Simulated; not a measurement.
BN:

```
N B
1.0
     4.88009    0.00000    0.00000
     0.00000    2.59146    0.00000
     0.00000    0.00000    4.29205
N B
4 4
Direct
  0.32675 0.76503 0.10403
  0.68013 0.23817 0.89575
  0.18433 0.26244 0.60508
  0.83048 0.75108 0.39333
  0.33249 0.26161 0.91296
  0.15732 0.73057 0.41596
  0.85065 0.27986 0.58898
  0.66292 0.76025 0.09998
```

The cell comes from a database or a generator and needn't be the stable form of this composition.

The cell isn't the ideal one: atoms moved at random, drawn with an rms of 0.05 Å.

Below is the output of the program for this cell. Logs are shortened: lines on timing, memory, paths and dates and some standing lists are left out, and cuts for length are marked.

```text
Warning: RAYON_NUM_THREADS=4 ignored (pool sized by the plan → 4); use --threads N
Engine: dft, aarch64-unknown-linux-gnu
Pseudopotentials: kind: paw
Pseudopotential: N, paw, valence charge 5, recommended cutoff 420 eV (normal), N.paw
Pseudopotential: B, paw, valence charge 3, recommended cutoff 420 eV (normal), B.paw
Functional definition: PBE
  parameter kappa = 0.804
  parameter beta = 0.06672455060314922
  exchange = pbe_x(kappa = kappa, mu = beta*pi^2/3)
  correlation = pbe_c(beta = beta)
Crystal: 8 atoms, lattice volume = 54.280 Å³
Basis set: ecut = 420 eV, 1059 PW (Γ), exchange–correlation on 72×36×60 points (8 copies of the dense FFT grid, shifted against one another)
Bands: 24, of which v1, the nominal top of the filled ones, is band 16 counted from 1 (15 counted from 0)
Symmetry: 1 space group operations
Space group: P1 (ITA 1), of the structure as read, at distance tolerance 3.8e-5 Å
k-points: 184 of 360 (time reversal used)
Non-local potential: N, projectors of the file, l = 0: 2, l = 1: 2, l = 2: 1
Non-local potential: B, projectors of the file, l = 0: 2, l = 1: 2, l = 2: 1
PAW form: soft (Blöchl's): semilocal exchange-correlation on the pseudo side does not see the compensation charge
PAW one-centre angular grid: N, 110 points (default); XC on 64 Gauss nodes
PAW one-centre angular grid: B, 110 points (default); XC on 64 Gauss nodes
Initial density: superposition of atomic densities (neutral atoms: chi_scale 0, normalization atom), corrected by the library's trained network
Initial wavefunctions: pseudopotential atomic-orbital guess
Functional: x = pbe(κ = 0.804, μ = 0.2195149727645171), c = pbe(β = 0.06672455060314922)
SCF iter   1: F=—  HF=-2167.151507 eV  |F-HF|=—  |Δ(HF+E_count)|=         —  Δρ=6.03e-3  dr2=1.03e-2  ethr=1.77e-3  ⟨swp⟩=6.1  Hψ=21261  notcnv=0  defer=48
preconditioner: auto → none  [insulator: Δε(μ)=5.334 eV  Ē_g=16.795 eV  σ=0.050 eV  W_gap=1.00  n_scr=10 (ndim 8)  ℏωp=28.5 eV  f_vac=0.000  D(μ)=0.00/eV (n_scr^D=0)  ε∞_Penn≈3.9]
SCF iter   2: F=—  HF=-2167.151367 eV  |F-HF|=—  |Δ(HF+E_count)|=   1.40e-4  Δρ=2.61e-3  dr2=1.40e-3  ethr=3.23e-5  ⟨swp⟩=2.4  Hψ=8221  notcnv=0  defer=236
SCF iter   3: F=—  HF=-2167.151694 eV  |F-HF|=—  |Δ(HF+E_count)|=   3.27e-4  Δρ=4.29e-4  dr2=3.81e-5  ethr=4.36e-6  ⟨swp⟩=2.0  Hψ=6818  notcnv=0  defer=81
automatic band count: iteration 3 solves 23 bands in place of 24: the levels show a gap, and the empty bands left out lie too high to hold charge; the band table lists the bands solved (type scf.n_extra_bands for more)
SCF iter   4: F=—  HF=-2167.151723 eV  |F-HF|=—  |Δ(HF+E_count)|=   2.84e-5  Δρ=6.29e-5  dr2=8.97e-7  ethr=1.19e-7  ⟨swp⟩=2.3  Hψ=6323  notcnv=0  defer=81
iter 5 did not close the SCF: its close was put off for the readings that it lacked (scf_convergence_deferred on its scf_iter line)
SCF iter   5: F=-2167.151724 eV  HF=-2167.151724 eV  |F-HF|=6.80e-8  |Δ(HF+E_count)|=   1.13e-6  Δρ=1.77e-5  dr2=8.40e-8  ethr=2.80e-9  ⟨swp⟩=2.0  Hψ=6537  notcnv=0  defer=81
SCF iter   6: F=-2167.151724 eV  HF=-2167.151724 eV  |F-HF|=3.13e-9  |Δ(HF+E_count)|=   9.69e-8  Δρ=4.31e-6  dr2=1.20e-8  ethr=2.63e-10  ⟨swp⟩=6.6  Hψ=17972  notcnv=0
SCF 1 converged in 6 iterations: F = -2167.151724 eV  dr2 = 1.20e-8
  greatest PAW one-centre occupation: 0.792 electrons in one spin orbital (limit 2), on the N atom at site 2 (counted from 0), in its partial waves of l = 0
SCF converged after 6 iterations
Free energy (F): -2167.151724 eV
Harris-Foulkes:  -2167.151724 eV  (|F-HF|=3.13e-9)
Internal energy: -2167.151724 eV  (E = F + TS)
E sigma→0 (E₀):  -2167.151724 eV
Fermi energy:    11.697108 eV
--- Per-component energies (eV) ---
  E_band       = 40.463758
  E_kinetic    = 739.280817
  E_local      = -955.069541  (includes V_loc(G=0)·N_el)
  E_nonlocal   = 226.891910
  E_hartree    = 290.920703
  E_xc         = -372.216431
  E_vxc        = -462.664454  (∫ρ·V_xc dr)
  E_paw        = -825.810527  (= ΣΔE_a)
  E_vpaw       = -89.816502  (= ΣTr[D̂ρ^β])
  E_aug_tail   = 0.000418  (compensation charges beyond the density's cutoff)
  E_ewald      = -1271.149073
  E_smearing   = -0.000000  (= −TS)
  E_closure    = 0.000000  (closes the sum)
  Σ components = -2167.151724   (vs F -2167.151724, Δ=0.00e0)
--- Forces (eV/Å), atoms counted from 1 ---
  atom   1  N     -1.13668895    -0.73372872     1.64035747
  atom   2  N      0.63534411     1.68422361    -0.54739356
  atom   3  N     -0.17949356    -1.58454656     1.07405397
  atom   4  N     -0.51316972     1.27629085    -0.16881546
  atom   5  B      1.37296105     0.11733308    -0.51426661
  atom   6  B      1.13724208     2.47444155    -1.83737383
  atom   7  B     -1.11274703    -2.22172692     1.57841823
  atom   8  B     -0.20344116    -1.01229019    -1.22498995
  max |Σ_I F_I| component: 9.74e-6 eV/Å
--- Stress (GPa, compression-positive) ---
        2.219123       0.593380       2.281248
        0.593399       4.870433      -6.585665
        2.281211      -6.585640       0.597564
  P = ⅓ Tr σ = 2.5624 GPa (25.624 kbar)
--- Band table (eV; the first three rows and the last of 184) ---
  k-point 0: bands = ["-10.8540", "-8.2884", "-7.1580", "-5.2830", "0.1605", "0.6795", "1.6442", "2.1059", "3.6949", "4.3259", "5.9723", "6.4795", "7.7893", "8.5036", "8.8892", "9.0288", "15.1872", "16.0139", "16.9306", "17.1363", "17.6629", "17.8390", "18.3678"]
  k-point 1: bands = ["-10.7357", "-8.5175", "-7.0478", "-5.3703", "-0.5635", "1.0156", "1.8966", "2.5347", "3.8169", "4.9585", "5.7979", "6.5792", "7.4399", "8.1367", "8.7287", "8.8047", "15.0322", "15.8213", "16.9799", "17.4500", "17.8235", "17.8566", "18.5709"]
  k-point 2: bands = ["-10.4075", "-9.0492", "-6.7545", "-5.6483", "-0.9134", "0.1371", "3.3426", "3.6607", "4.2417", "5.2958", "5.9583", "6.5331", "7.0005", "7.1321", "8.2216", "8.3087", "14.8151", "15.4203", "17.1442", "17.5959", "18.1675", "18.4002", "19.2496"]
  k-point 183: bands = ["-7.2065", "-6.7729", "-6.5235", "-5.9411", "-0.6358", "-0.5456", "-0.2409", "0.0895", "4.1430", "4.2455", "5.0164", "5.0424", "5.7250", "5.9673", "6.3012", "6.6679", "16.5951", "17.0607", "17.2471", "17.5759", "17.9520", "18.1904", "18.3074"]
```

What input gives this log?

Single point with PBE, no spin polarisation. The files as run (others can give the same):

input.yaml
```yaml
crystal:
  lattice:
    - [4.880089, 0.0, 0.0]
    - [0.0, 2.591464, 0.0]
    - [0.0, 0.0, 4.292049]
  atoms:
    - { symbol: "N", position: [0.326754, 0.765029, 0.10403] }
    - { symbol: "N", position: [0.680134, 0.23817, 0.895745] }
    - { symbol: "N", position: [0.184328, 0.262439, 0.605079] }
    - { symbol: "N", position: [0.830482, 0.751076, 0.393335] }
    - { symbol: B, position: [0.332495, 0.261615, 0.912961] }
    - { symbol: B, position: [0.157324, 0.73057, 0.415959] }
    - { symbol: B, position: [0.850649, 0.279864, 0.588984] }
    - { symbol: B, position: [0.662923, 0.760253, 0.099981] }
hamiltonian:
  xc: pbe
  pseudopotentials: { kind: paw }
kpoints:
  mp_grid: { grid: [6, 10, 6] }
scf:
  occupations: { method: fermi_dirac, width: 0.05 }
output:
  forces: true
  stress: true
  eigenvalues: true
```

Potentials or basis: built-in PAW.
The run is started by
```console
$ dft run input.yaml --threads 4 --pin off --max-ram 10240MiB --backend cpu --events-out ev --progress --plain --runs-dir out
```

Caveat: the pressure holds a Pulay correction of +0.9 GPa for the finite cutoff.

Run time: the PBE single point behind this (8 atoms in its input) took 4.8 s (wall time) on 4 threads of Arm Neoverse V2, with a peak memory of 0.57 GiB. The host was shared, so the time is rough. The program was a development build.
